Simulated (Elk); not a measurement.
MgPd (Pm-3m): loss function against momentum transfer

```
Mg Pd
1.0
     3.16000    0.00000    0.00000
     0.00000    3.16000    0.00000
     0.00000    0.00000    3.16000
Mg Pd
1 1
Cartesian
  0.0000 0.0000 0.0000
  1.5800 1.5800 1.5800
```

The conventional cell has a = 3.160 Å, b = 3.160 Å, c = 3.160 Å, α = 90.00°, β = 90.00°, γ = 90.00°. Around Mg (atom 1) lie 8 Pd at 2.74 Å. Pd (atom 2) is surrounded by 8 Mg at 2.74 Å.

Unless marked otherwise, the numbers come from LDA, all-electron APW+lo in Elk 11.2.3 with local patches, scalar-relativistic. k mesh 8×8×8, line width of 0.136 eV, RKmax 7.5. Cell and positions are as listed in the database, not relaxed.

Random-phase approximation with local fields up to 2.2 bohr⁻¹ and an energy cutoff (emaxrf) of 36 eV, q along [100], window to 25 eV, curves smoothed by a further Gaussian of 0.3 eV.

Question: Where does the highest loss peak inside the window lie at each momentum transfer?

Answer: 

| q (Å⁻¹) | peak (eV) | height |
| --- | --- | --- |
| 0.249 | 16.45 | 1.15 |
| 0.497 | 14.70 | 1.16 |
| 0.746 | 14.66 | 1.11 |

The highest peak can change from one feature to another as q grows.

Question: Tabulate −Im 1/ε(q, E).

Answer: 

| E (eV) | q = 0.25 | q = 0.50 | q = 0.75 |
| --- | --- | --- | --- |
| 0.8 | 0.014 | 0.021 | 0.028 |
| 1.4 | 0.021 | 0.036 | 0.029 |
| 2.0 | 0.046 | 0.063 | 0.041 |
| 2.6 | 0.073 | 0.062 | 0.071 |
| 3.2 | 0.116 | 0.060 | 0.101 |
| 3.8 | 0.141 | 0.102 | 0.088 |
| 4.4 | 0.133 | 0.133 | 0.105 |
| 5.0 | 0.195 | 0.139 | 0.114 |
| 5.6 | 0.219 | 0.140 | 0.134 |
| 6.2 | 0.317 | 0.156 | 0.133 |
| 6.8 | 0.386 | 0.284 | 0.129 |
| 7.4 | 0.441 | 0.381 | 0.191 |
| 8.0 | 0.493 | 0.403 | 0.236 |
| 8.6 | 0.432 | 0.404 | 0.294 |
| 9.2 | 0.414 | 0.404 | 0.343 |
| 9.8 | 0.380 | 0.382 | 0.341 |
| 10.4 | 0.397 | 0.389 | 0.362 |
| 11.0 | 0.457 | 0.439 | 0.412 |
| 11.6 | 0.518 | 0.536 | 0.531 |
| 12.2 | 0.524 | 0.598 | 0.599 |
| 12.8 | 0.632 | 0.640 | 0.705 |
| 13.4 | 0.770 | 0.765 | 0.796 |
| 14.0 | 0.965 | 0.910 | 0.994 |
| 14.6 | 1.099 | 1.165 | 1.114 |
| 15.2 | 1.097 | 1.086 | 1.027 |
| 15.8 | 0.967 | 0.949 | 0.893 |
| 16.4 | 1.147 | 0.972 | 0.875 |
| 17.0 | 0.967 | 0.947 | 0.817 |
| 17.6 | 1.000 | 1.039 | 0.918 |
| 18.2 | 1.105 | 1.006 | 0.799 |
| 18.8 | 1.043 | 0.905 | 0.781 |
| 19.4 | 1.097 | 0.985 | 0.849 |
| 20.0 | 0.937 | 0.818 | 0.776 |
| 20.6 | 0.849 | 0.770 | 0.728 |
| 21.2 | 0.953 | 0.836 | 0.807 |
| 21.8 | 0.980 | 0.918 | 0.785 |
| 22.4 | 1.014 | 0.904 | 0.812 |
| 23.0 | 0.945 | 0.921 | 0.818 |
| 23.6 | 0.855 | 0.844 | 0.845 |
| 24.2 | 0.803 | 0.778 | 0.754 |
| 24.8 | 0.827 | 0.825 | 0.778 |

Keep in mind: this read-out of Elk was held against a second program or published values on a few crystals only; spectra summed at the mesh points alone; local fields cut at few waves; the k mesh is coarse, so small wiggles aren't features, and a higher peak can lie above the window.

Time and hardware: 3 timed runs behind this (inputs of 2 atoms) took 62 s of wall time each, on one thread of Arm Neoverse V2. Launch command: `OMP_NUM_THREADS=1 elk`. The hosts were shared with other jobs.
